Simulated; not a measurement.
Molecular dynamics on a 2×2×2 supercell (16 atoms) of LaAs (Fm-3m), relaxed with r2SCAN. Forces come from PBE: Langevin thermostat and barostat (NPT), 1000 K, steps of 1.5 fs. Classical nuclei, no spin polarisation; a few dozen steps show the first response, not equilibrium.

```yaml
crystal:
  lattice:
    - [0.0, 6.204057017, 6.204057017]
    - [6.204057017, 0.0, 6.204057017]
    - [6.204057017, 6.204057017, 0.0]
  atoms:
    - { symbol: La, position: [0.25, 0.25, 0.25] }
    - { symbol: As, position: [0.0, 0.0, 0.0] }
    - { symbol: La, position: [0.25, 0.25, 0.75] }
    - { symbol: As, position: [0.0, 0.0, 0.5] }
    - { symbol: La, position: [0.25, 0.75, 0.25] }
    - { symbol: As, position: [0.0, 0.5, 0.0] }
    - { symbol: La, position: [0.25, 0.75, 0.75] }
    - { symbol: As, position: [0.0, 0.5, 0.5] }
    - { symbol: La, position: [0.75, 0.25, 0.25] }
    - { symbol: As, position: [0.5, 0.0, 0.0] }
    - { symbol: La, position: [0.75, 0.25, 0.75] }
    - { symbol: As, position: [0.5, 0.0, 0.5] }
    - { symbol: La, position: [0.75, 0.75, 0.25] }
    - { symbol: As, position: [0.5, 0.5, 0.0] }
    - { symbol: La, position: [0.75, 0.75, 0.75] }
    - { symbol: As, position: [0.5, 0.5, 0.5] }
kpoints:
  mp_grid: { grid: [2, 2, 2] }
hamiltonian:
  xc: pbe
scf:
  occupations: { method: fermi_dirac, width: 0.086 }
md:
  ensemble: npt_langevin
  temperature: 1000
  timestep: 1.5
  n_steps: 20
  initial_velocities: maxwell_boltzmann
  seed: 9484
```

Run as `dft run input.yaml --threads 4 --pin off --max-ram 3686MiB --backend cpu --events-out ev --progress --plain --runs-dir out`. It took 4.1 min on 4 threads of Arm Neoverse V1, on a shared host, load about 1.1 per core; peak host memory 2 GiB.

```
step  t (fs)  T (K)  free energy F from step 0 (meV/atom)  kinetic energy (meV/atom)  pressure (GPa)  volume (Å³/atom)  largest force (eV/Å)
   0       0    938                                   0.0                      121.2            0.25             29.85                  0.00
   1     1.5    894                                   0.1                      115.5            0.23             29.85                  0.06
   2       3    954                                   0.5                      123.3            0.27             29.85                  0.12
   3     4.5    905                                   1.1                      117.0            0.28             29.84                  0.18
   4       6    818                                   1.9                      105.8            0.25             29.83                  0.23
   5     7.5    811                                   2.8                      104.8            0.27             29.83                  0.28
   6       9    786                                   4.0                      101.6            0.29             29.82                  0.34
   7    10.5    749                                   5.4                       96.9            0.32             29.81                  0.39
   8      12    747                                   6.9                       96.6            0.35             29.80                  0.44
   9    13.5    713                                   8.6                       92.1            0.37             29.80                  0.48
  10      15    756                                  10.5                       97.7            0.43             29.79                  0.52
  11    16.5    785                                  12.6                      101.5            0.49             29.78                  0.57
  12      18    728                                  14.9                       94.1            0.51             29.77                  0.62
  13    19.5    777                                  17.4                      100.4            0.59             29.76                  0.69
  14      21    866                                  20.2                      112.0            0.71             29.73                  0.77
  15    22.5    888                                  23.3                      114.8            0.80             29.71                  0.85
  16      24    909                                  26.6                      117.6            0.90             29.69                  0.93
  17    25.5    833                                  30.3                      107.7            0.96             29.67                  1.02
  18      27    820                                  34.1                      106.0            1.07             29.64                  1.11
  19    28.5    785                                  38.0                      101.4            1.16             29.61                  1.20
  20      30    772                                  42.1                       99.8            1.26             29.59                  1.29
```

The temperature starts at 938 K, is lowest at step 9 (713 K, 13.5 fs) and ends at 772 K. The thermostat hasn't had time to restore it.

Positions (Å) and forces (eV/Å) at step 20:
```
cell (Å): 0.000 6.186 6.186; 6.186 0.000 6.186; 6.186 6.186 0.000
La   3.161   3.153   3.101    -0.323  -0.713  -0.064
As  -0.133  -0.005   0.086     0.427   0.079  -0.086
La   6.203   6.137   3.091     0.214   0.764   0.201
As   2.963   3.033  -0.089     0.756   0.039   0.152
La   6.191   3.117   6.131    -0.118  -0.075   0.663
As   3.213   0.124   3.073    -0.610  -0.659   0.035
La   9.269   6.064   6.157    -0.215   0.628  -0.085
As   6.198   3.192   3.184     0.390  -0.266  -0.584
La   3.045   6.111   6.122     0.275   0.321   0.515
As   0.160   3.132   3.007    -0.619  -0.116   0.517
La   6.203   9.339   6.268     0.099  -0.441  -0.489
As   2.946   6.069   3.076     1.004   0.806   0.019
La   6.257   6.220   9.293    -0.696  -0.175   0.017
As   3.196   3.073   6.168    -0.630  -0.069   0.105
La   9.371   9.267   9.305     0.047   0.107  -0.329
As   6.128   6.303   6.326    -0.001  -0.230  -0.587
```
